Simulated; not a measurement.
**Two runs on CdBr2**

The cell is COD entry 9009124, as deposited and not checked against the literature; nothing was relaxed. Its inner coordinates are ideal values, not refined ones.

First run: DFT, PBE, all-electron LAPW, scalar-relativistic.

Command: `dft run input.yaml --threads 1 --pin off --max-ram 4096MiB --backend cpu --events-out ev --progress --plain --runs-dir out` The run took 63 s on 1 thread of Intel(R) Xeon(R) Processor @ 2.70GHz, with other jobs on the host, peak memory 0.81 GiB.

```yaml
crystal:
  lattice:
    - [1.9749999253, 1.1402667385, 6.22333]
    - [-1.9749999253, 1.1402667385, 6.22333]
    - [0.0, -2.2805334771, 6.22333]
  atoms:
    - { symbol: Cd, position: [0.0, 0.0, 0.0] }
    - { symbol: Br, position: [0.25, 0.25, 0.25] }
    - { symbol: Br, position: [0.75, 0.75, 0.75] }
kpoints:
  mp_grid: { grid: [10, 10, 10] }
scf:
  occupations: { method: fermi_dirac, width: 0.02 }
hamiltonian:
  xc: pbe
  pseudopotentials: { kind: all_electron, lapw: { basis_error: 0.001 } }
output:
  forces: true
  stress: true
  eigenvalues: true
```

Result: converged; pressure 3.41 GPa; largest force 0.228 eV/Å; gap on the k mesh 2.89 eV; 8 SCF iterations.

The input is then changed:

```diff
@@ -9,9 +9,9 @@
     - { symbol: Br, position: [0.75, 0.75, 0.75] }
 kpoints:
-  mp_grid: { grid: [10, 10, 10] }
+  mp_grid: { grid: [10, 10, 10], shift: [0.5, 0.5, 0.5] }
 scf:
-  occupations: { method: fermi_dirac, width: 0.02 }
+  occupations: { method: cold, width: 0.15 }
 hamiltonian:
-  xc: pbe
+  xc: rpbe
   pseudopotentials: { kind: all_electron, lapw: { basis_error: 0.001 } }
 output:
```

Question: Predict the outcome of the changed run.

Answer: It converged; pressure 5.54 GPa; largest force 0.335 eV/Å; gap on the k mesh 3.13 eV (the mesh can miss the band edges); 9 SCF iterations.

The results part of its log:

```
SCF 1 converged in 9 iterations: F = -294109.064697 eV  dr2 = 3.34e-8
SCF converged after 9 iterations
Stability not checked: this state was not tested for a lower state beside it, because cold or Methfessel-Paxton smearing, or corrected tetrahedra, fill the levels in a way that the test cannot read (fill_not_monotonic; see scf.lower_state_search)
Free energy (F): -294109.064697 eV
Harris-Foulkes:  -294109.064697 eV  (|F-HF|=4.30e-8)
Internal energy: -294109.064697 eV  (E = F + TS)
E sigma→0 (E₀):  -294109.064697 eV
Fermi energy:    8.185380 eV
Step filling:    the computed levels leave a gap of 3.1317 eV = 20.9 smearing widths at the electron count; against every level under it full and every level over it empty, smearing changes F+E_penalty+E_count by -5.35e-51 meV and its σ→0 estimate by -1.95e-48 meV
--- Per-component energies (eV) ---
  E_band       = -4355.034222
  E_kinetic    = 304924.007796
  E_xc         = -9255.424974
  E_electrostatic = -589777.647519  (all electrons and nuclei)
  E_smearing   = 0.000000  (= −TS)
  E_closure    = 0.000000  (closes the sum)
  E_atoms      = -294103.418638  (free atoms, spherical and without spin; not in F)
  Σ components = -294109.064697   (vs F -294109.064697, Δ=0.00e0)
  Basis errors (estimates in eV, not in F): energy 5.0e-4 per atom: plane waves 4.5e-4 (2.5e-4 summed), levels above the bands 0.0e0, relativity 4.2e-8, radial functions 4.8e-5, core shells 1.3e-7; eigenvalues (radial functions only) 2.0e-6; not estimated: angular momenta, meshes, grids; target (lapw.basis_error) 1.0e-3; muffin-tin radii Br 1.306 Å, Cd 1.454 Å
--- Forces (eV/Å), atoms counted from 1 ---
  atom   1  Cd     0.00000000     0.00000000     0.00000000
  atom   2  Br     0.00000000     0.00000000    -0.33509918
  atom   3  Br     0.00000000    -0.00000000     0.33509918
  max |Σ_I F_I| component: 4.93e-32 eV/Å
--- Stress (GPa, compression-positive) ---
        5.624503      -0.000000      -0.000000
        0.000000       5.624503       0.000000
        0.000000       0.000000       5.372537
  P = ⅓ Tr σ = 5.5405 GPa (55.405 kbar)
--- Band table (eV; the first three rows and the last of 110) ---
  k-point 0: bands = ["-224.1310", "-224.1310", "-159.4509", "-159.4509", "-159.4509", "-159.4509", "-159.4343", "-159.4343", "-94.2849", "-55.3655", "-55.3655", "-55.3631", "-52.6778", "-52.6778", "-52.6777", "-52.6777", "-52.6657", "-52.6657", "-52.6655", "-52.6655", "-52.6609", "-52.6609", "-7.3973", "-6.7516", "-0.5406", "-0.5406", "-0.4032", "-0.2191", "-0.2191", "3.0223", "6.0255", "6.0255", "6.2739", "6.3450", "6.3450", "9.6363", "12.0400", "14.6485", "14.6485", "17.0898", "17.3741", "17.3741"]
  k-point 1: bands = ["-224.1310", "-224.1310", "-159.4509", "-159.4509", "-159.4509", "-159.4509", "-159.4343", "-159.4343", "-94.2849", "-55.3656", "-55.3655", "-55.3631", "-52.6777", "-52.6777", "-52.6777", "-52.6777", "-52.6657", "-52.6657", "-52.6655", "-52.6655", "-52.6609", "-52.6609", "-7.3489", "-6.7537", "-0.5258", "-0.5168", "-0.3801", "-0.2260", "-0.2195", "3.0746", "5.6041", "5.9349", "6.0420", "6.2883", "6.3180", "10.0754", "12.4339", "14.2058", "14.8166", "16.8120", "17.3621", "17.5359"]
  k-point 2: bands = ["-224.1310", "-224.1310", "-159.4509", "-159.4509", "-159.4509", "-159.4509", "-159.4343", "-159.4343", "-94.2849", "-55.3658", "-55.3656", "-55.3631", "-52.6777", "-52.6777", "-52.6777", "-52.6777", "-52.6657", "-52.6657", "-52.6656", "-52.6656", "-52.6609", "-52.6609", "-7.2244", "-6.7505", "-0.4942", "-0.4628", "-0.3157", "-0.2438", "-0.2118", "3.1702", "4.9104", "5.4180", "5.6997", "6.1851", "6.2581", "10.7691", "13.0899", "13.9781", "15.2184", "16.0577", "16.9863", "17.6675"]
  k-point 109: bands = ["-224.1310", "-224.1310", "-159.4509", "-159.4509", "-159.4509", "-159.4509", "-159.4343", "-159.4343", "-94.2849", "-55.3656", "-55.3655", "-55.3631", "-52.6777", "-52.6777", "-52.6777", "-52.6777", "-52.6656", "-52.6656", "-52.6656", "-52.6656", "-52.6609", "-52.6609", "-7.1945", "-6.9362", "-0.5236", "-0.5218", "-0.3529", "-0.2263", "-0.2193", "3.5770", "5.0655", "5.6920", "5.7874", "6.2373", "6.4688", "10.9791", "12.5209", "14.6356", "15.0269", "16.2609", "16.4275", "17.1274"]
```
